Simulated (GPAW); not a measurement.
# Al (Fm-3m) in GPAW: settings compared, part 3 of 3

GPAW 26.7.0. The steps go on from the part before.

### 5 Band structure, mBEEF

The input, run.py:

```python
from ase.dft.bandgap import bandgap
from ase.io import read, write
from ase.units import GPa
from gpaw import GPAW, PW

atoms = read('Al.xyz')

calc = GPAW(mode=PW(600),
            xc='mBEEF',
            kpts={'size': (11, 11, 11), 'gamma': True},
            occupations={'name': 'fermi-dirac', 'width': 0.05},
            nbands=7,
            convergence={'density': 1e-05, 'energy': 1e-05},
            maxiter=150,
            txt='gpaw.txt')
atoms.calc = calc
energy = atoms.get_potential_energy()
forces = atoms.get_forces()
stress = atoms.get_stress()
calc.write('gs.gpw')
write('result.traj', atoms)
print(f'Energy: {energy:.6f} eV')
print('Forces (eV/A):')
print(forces.round(4))
print('Stress (GPa):', (stress / GPa).round(3))
print('Fermi level:', round(calc.get_fermi_level(), 4), 'eV')
print(f'Gap: {bandgap(calc)[0]:.4f} eV, direct: {bandgap(calc, direct=True)[0]:.4f} eV')

path = atoms.cell.bandpath('GXWKGLUWLK,UX', npoints=80, eps=1e-4)
bs_calc = calc.fixed_density(kpts=path, symmetry='off', nbands=13,
                             convergence={'bands': 'CBM+6.0', 'eigenstates': 1e-6}, txt='bands.txt')
bs = bs_calc.band_structure()
bs.write('bs.json')
print(f'Gap on the path: {bandgap(bs_calc)[0]:.4f} eV')
```

The input, Al.xyz:

```xyz
1
Lattice="0.0000000000 2.0248050000 2.0248050000 2.0248050000 0.0000000000 2.0248050000 2.0248050000 2.0248050000 0.0000000000" Properties=species:S:1:pos:R:3 pbc="T T T"
Al     0.0000000000      0.0000000000      0.0000000000
```

Potentials or basis: GPAW PAW data sets (gpaw-data 1.2.1), pw.

Run with:

```bash
$ OMP_NUM_THREADS=1 python run.py
```

gpaw.txt:

```text
__  _  _
 | _ |_)|_||  |
 |__||  | ||/\| - 26.7.0

Input parameters:
  mode=PW(ecut=600.0),
  convergence={'density': 1e-05, 'energy': 1e-05},
  kpts=MonkhorstPack(size=(11, 11, 11), gamma=True),
  maxiter=150,
  nbands=7,
  occupations=Occupations(name='fermi-dirac', width=0.05),
  xc=XC(name='mBEEF')

Diagonalizing LCAO Hamiltonian
Converting LCAO to pw mode

       Al

Atoms  # Å, Bohr magnetons
|   | symbol |        x |        y |        z |    initial magnetic moments |
|---|--------|----------|----------|----------|-----------------------------|
| 0 |     Al | 0.000000 | 0.000000 | 0.000000 | ( 0.0000,  0.0000,  0.0000) |

Unit cell  # Å
| periodic |        x |        y |        z |  lengths |    angles |
|----------|----------|----------|----------|----------|-----------|
|      yes | 0.000000 | 2.024805 | 2.024805 | 2.863507 | 60.000000 |
|      yes | 2.024805 | 0.000000 | 2.024805 | 2.863507 | 60.000000 |
|      yes | 2.024805 | 2.024805 | 0.000000 | 2.863507 | 60.000000 |

Number of symmetries: 48
Symmetry operations  # r_c * U_cc + t_c -> r_c
|    | kind |            matrix            |
|----|------|------------------------------|
|  0 |  σ   |  1, 0, 0,  1, 0,-1,  1,-1, 0 |
|  1 |  C2  |  1, 0, 0,  1,-1, 0,  1, 0,-1 |
|  2 |  E   |  1, 0, 0,  0, 1, 0,  0, 0, 1 |
|  3 |  σ   |  1, 0, 0,  0, 0, 1,  0, 1, 0 |
|  4 |  C4  |  1, 0,-1,  1, 0, 0,  1,-1, 0 |
|  5 |  S6  |  1, 0,-1,  1,-1, 0,  1, 0, 0 |
|  6 |  σ   |  1, 0,-1,  0, 1,-1,  0, 0,-1 |
|  7 |  C3  |  1, 0,-1,  0, 0,-1,  0, 1,-1 |
|  8 |  S6  |  1,-1, 0,  1, 0, 0,  1, 0,-1 |
|  9 |  C4  |  1,-1, 0,  1, 0,-1,  1, 0, 0 |
| 10 |  C3  |  1,-1, 0,  0,-1, 1,  0,-1, 0 |
| 11 |  σ   |  1,-1, 0,  0,-1, 0,  0,-1, 1 |
| 12 |  σ   |  0, 1, 0,  1, 0, 0,  0, 0, 1 |
| 13 |  C4  |  0, 1, 0,  0, 1,-1, -1, 1, 0 |
| 14 |  C3  |  0, 1, 0,  0, 0, 1,  1, 0, 0 |
| 15 |  S6  |  0, 1, 0, -1, 1, 0,  0, 1,-1 |
| 16 |  C2  |  0, 1,-1,  1, 0,-1,  0, 0,-1 |
| 17 |  σ   |  0, 1,-1,  0, 1, 0, -1, 1, 0 |
| 18 |  S4  |  0, 1,-1,  0, 0,-1,  1, 0,-1 |
| 19 |  C4  |  0, 1,-1, -1, 1, 0,  0, 1, 0 |
| 20 |  C3  |  0, 0, 1,  1, 0, 0,  0, 1, 0 |
| 21 |  σ   |  0, 0, 1,  0, 1, 0,  1, 0, 0 |
| 22 |  S6  |  0, 0, 1,  0,-1, 1, -1, 0, 1 |
| 23 |  C4  |  0, 0, 1, -1, 0, 1,  0,-1, 1 |
| 24 |  S4  |  0, 0,-1,  1, 0,-1,  0, 1,-1 |
| 25 |  C3  |  0, 0,-1,  0, 1,-1,  1, 0,-1 |
| 26 |  C2  |  0, 0,-1,  0,-1, 0, -1, 0, 0 |
| 27 |  S6  |  0, 0,-1, -1, 0, 0,  0,-1, 0 |
| 28 |  S4  |  0,-1, 1,  1,-1, 0,  0,-1, 0 |
| 29 |  C4  |  0,-1, 1,  0, 0, 1, -1, 0, 1 |
| 30 |  C2  |  0,-1, 1,  0,-1, 0,  1,-1, 0 |
| 31 |  σ   |  0,-1, 1, -1, 0, 1,  0, 0, 1 |
| 32 |  C3  |  0,-1, 0,  1,-1, 0,  0,-1, 1 |
[... 70 lines left out ...]
      type: gauss
      rc: 0.34  # [Å]
      lmax: 2
    cutoffs:
      filter: 1.91  # [Å]
      core: 2.36  # [Å]
    projectors
    | kind |    occ | energy [eV] | rcut [Å] |
    |------|--------|-------------|----------|
    |   3s |  2.000 |      -7.753 |    1.085 |
    |   3p |  1.000 |      -2.712 |    1.085 |
    |    s |        |      19.459 |    1.085 |
    |    p |        |      24.499 |    1.085 |
    |    d |        |       0.000 |    1.085 |

    Using partial waves for Al as LCAO basis

Reference energy: -6603.423265  # eV

eigensolver:
  PPCG
  Converge bands: occupied
  niter=2

density mixing:
  MSR1-Mixer
  Pratt-step length: 0.05
  Maximum mixing coefficient: 0.75
  Old densities: 10
  SVD Regularization: 0.005
  Good broyden scale: 1.0
  Trust region scale: 1.0
  Backstep threshold: 4.0
  History deletion threshold: 6.0
  Fourier metric: weight=20.0, sigma=0.015

occupation numbers:
  Fermi-Dirac:
    width: 0.0500  # eV

poisson solver:
  ecut: 4800.0  # eV

xc functional:
  name: mBEEF with 2 nearest neighbor stencil

convergence criteria:
- Maximum integral of absolute [dens]ity change: 1e-05 electrons / valence electron
- Maximum [total energy] change in last 3 cyles: 1e-05 eV / valence electron
- Maximum integral of absolute [eigenst]ate change: 4e-08 eV^2 / valence electron
maximum number of iterations: 150

SCF iterations
|iter     | |      energy | eigst |  dens |
|---------|-|-------------|-------|-------|
|iter:   1| |  -22.683578 | -0.23 |       |
|iter:   2| |  -22.132870 | -2.64 | -0.97 |
|iter:   3| |  -22.162643 | -2.59 | -0.97 |
|iter:   4| |  -22.133268 | -3.21 | -1.08 |
|iter:   5| |  -22.135519 | -3.95 | -1.70 |
|iter:   6| |  -22.135732 | -5.43 | -2.43 |
|iter:   7| |  -22.135752 | -6.10 | -3.20 |
|iter:   8| |  -22.135755c| -6.16 | -3.55 |
|iter:   9| |  -22.135754c| -7.57c| -3.73 |
|iter:  10| |  -22.135754c| -8.34c| -4.06 |
|iter:  11| |  -22.135754c| -9.26c| -5.03c|

Converged in 11 steps
Energy contributions relative to reference atoms: (reference = -6603.423265)

Energy contributions:
  Kinetic:           1.899980
  Coulomb:          -0.149163
  Zero:             -0.014029
  External:          0.000000
  Xc:              -23.870623
  Entropy:          -0.003839
  Spinorbit:         0.000000
  ----------------------------
  Free energy:     -22.137674
  Extrapolated:    -22.135754

dipole moment: (-6.935247, -6.935247, -6.935247)  # |e|*Ang

Fermi level: 6.870
Eigenvalues  # (at kpt = [0.000, 0.000, 0.000])
| band index |      eig [eV] | occ [0-2] |
|------------|---------------|-----------|
|          0 |        -4.538 |     2.000 |
|          1 |        19.864 |     0.000 |
|          2 |        19.864 |     0.000 |
|          3 |        19.864 |     0.000 |
|          4 |        21.365 |     0.000 |
|          5 |        21.365 |     0.000 |
|          6 |        21.365 |     0.000 |

No gap
No difference between direct/indirect transitions

Forces  # eV/Ang
|       x |        y |        z |
|---------|----------|----------|
| 0.00000 | -0.00000 | -0.00000 |  # Al   0

Stress tensor  # eV/Ang^3
|         x |         y |         z |
|-----------|-----------|-----------|
|  0.016228 | -0.000000 | -0.000000 |
| -0.000000 |  0.016228 |  0.000000 |
| -0.000000 |  0.000000 |  0.016228 |

# Writing to gs.gpw (mode='')
```

Run time: 32 s. Hardware: 1 thread of Intel Xeon Platinum 8488C (Sapphire Rapids), shared host; peak memory 0.18 GiB.

What came out:

- Free energy: -22.1377 eV
- Pressure: -2.6 GPa
- Band gap along the path: none (metal or under the smearing width)

Levels at the corners of the path, in eV from the Fermi level:
| point | band 1 | band 2 | band 3 | band 4 | band 5 |
| --- | --- | --- | --- | --- | --- |
| Γ | -11.41 | 12.99 | 12.99 | 12.99 | 14.50 |
| X | -3.00 | -1.66 | 5.35 | 5.78 | 5.78 |
| W | -0.87 | -0.87 | 0.10 | 1.19 | 16.25 |
| K | -1.94 | -1.43 | -0.39 | 6.77 | 8.37 |
| Γ | -11.41 | 12.99 | 12.99 | 12.99 | 14.50 |
| L | -4.75 | -4.45 | 11.71 | 11.71 | 11.83 |
| U | -1.94 | -1.43 | -0.39 | 6.77 | 8.37 |
| W | -0.87 | -0.87 | 0.10 | 1.19 | 16.25 |
| L | -4.75 | -4.45 | 11.71 | 11.71 | 11.83 |
| K | -1.94 | -1.43 | -0.39 | 6.77 | 8.37 |
| U | -1.94 | -1.43 | -0.39 | 6.77 | 8.37 |
| X | -3.00 | -1.66 | 5.35 | 5.78 | 5.78 |

Caveat: the PAW data sets were made with another functional, which shifts forces and pressure a little.

### 6 Band structure, PBE

The input, run.py:

```python
from ase.dft.bandgap import bandgap
from ase.io import read, write
from gpaw import GPAW

atoms = read('POSCAR')

calc = GPAW(mode='lcao',
            h=0.16,
            basis='dzp',
            xc='PBE',
            kpts={'size': (11, 11, 11), 'gamma': True},
            occupations={'name': 'fermi-dirac', 'width': 0.05},
            convergence={'density': 1e-05, 'energy': 1e-05},
            maxiter=150,
            txt='gpaw.txt')
atoms.calc = calc
energy = atoms.get_potential_energy()
forces = atoms.get_forces()
calc.write('gs.gpw')
write('result.traj', atoms)
print(f'Energy: {energy:.6f} eV')
print('Forces (eV/A):')
print(forces.round(4))
print('Fermi level:', round(calc.get_fermi_level(), 4), 'eV')
print(f'Gap: {bandgap(calc)[0]:.4f} eV, direct: {bandgap(calc, direct=True)[0]:.4f} eV')

path = atoms.cell.bandpath('GXWKGLUWLK,UX', npoints=60, eps=1e-4)
bs_calc = calc.fixed_density(kpts=path, symmetry='off', txt='bands.txt')
bs = bs_calc.band_structure()
bs.write('bs.json')
print(f'Gap on the path: {bandgap(bs_calc)[0]:.4f} eV')
```

The input, POSCAR:

```
Al
1.0
    0.0000000000      2.0248050000      2.0248050000
    2.0248050000      0.0000000000      2.0248050000
    2.0248050000      2.0248050000      0.0000000000
Al
1
Direct
    0.0000000000      0.0000000000      0.0000000000
```

Potentials or basis: GPAW PAW data sets (gpaw-data 1.2.1), lcao:dzp.

Run with:

```bash
$ OMP_NUM_THREADS=1 python run.py
```

Wall time 6.5 min (1 thread of Intel Xeon Platinum 8488C (Sapphire Rapids), shared host); peak memory 0.16 GiB.

Results (log left out):

```yaml
Free_energy: -3.6628 eV
Band_gap_along_the_path: none (metal or under the smearing width)
```

Levels at the corners of the path, in eV from the Fermi level:
```
point  band 1  band 2  band 3
    Γ  -11.15   13.05   13.05
    X   -2.98   -1.62    5.50
    W   -0.87   -0.87    0.18
    K   -1.93   -1.38   -0.39
    Γ  -11.15   13.05   13.05
    L   -4.64   -4.41   11.52
    U   -1.93   -1.38   -0.39
    W   -0.87   -0.87    0.18
    L   -4.64   -4.41   11.52
    K   -1.93   -1.38   -0.39
    U   -1.93   -1.38   -0.39
    X   -2.98   -1.62    5.50
```

Caveat: the real-space grid adds noise to forces; the basis of atomic orbitals isn't converged, which shifts pressures, moduli and gaps.

### 7 Summary

```tsv
task	level	potentials or basis	cutoff (eV)	eigensolver	band path	band points	grid spacing	pressure (GPa)
equation of state	PBEint	PAW data sets generated in the run's folder for this functional, pw	600	-	-	-	-	-
band structure	revTPSS	GPAW PAW data sets (gpaw-data 1.2.1), pw	600	davidson	GXWKGLUWLK,UX	60	-	-2.0
equation of state	revTPSS	GPAW PAW data sets (gpaw-data 1.2.1), pw	600	davidson	-	-	-	-
band structure	mBEEF	GPAW PAW data sets (gpaw-data 1.2.1), pw	600	-	GXWKGLUWLK,UX	80	-	-2.6
band structure	PBE	GPAW PAW data sets (gpaw-data 1.2.1), lcao:dzp	-	-	GXWKGLUWLK,UX	60	0.16 Å	-
```

Alike in all rows: no spin polarisation; cell as given; k mesh 11 × 11 × 11; smearing fermi-dirac 0.05 eV.

Caveats: the PAW data sets were made with another functional, which shifts forces and pressure a little (some runs); the real-space grid adds noise to forces (some runs); the basis of atomic orbitals isn't converged, which shifts pressures, moduli and gaps (some runs).

Absolute energies hang on the potentials; compare differences alone.

### 8 How close it comes

Step 2. Measured bulk modulus of Al: 76.9 GPa (quoted in “The interpretation of polycrystalline coherent inelastic neutron scattering from aluminium”, 2013, pmc:3831299). This calculation gives 83 GPa (+8.5 %). The fit is for a static lattice scaled at fixed shape and fixed fractional positions. The cell as given is a measured one (16.60 Å³/atom); PBEint puts the equilibrium volume -1.4 % from it, thermal expansion not counted.
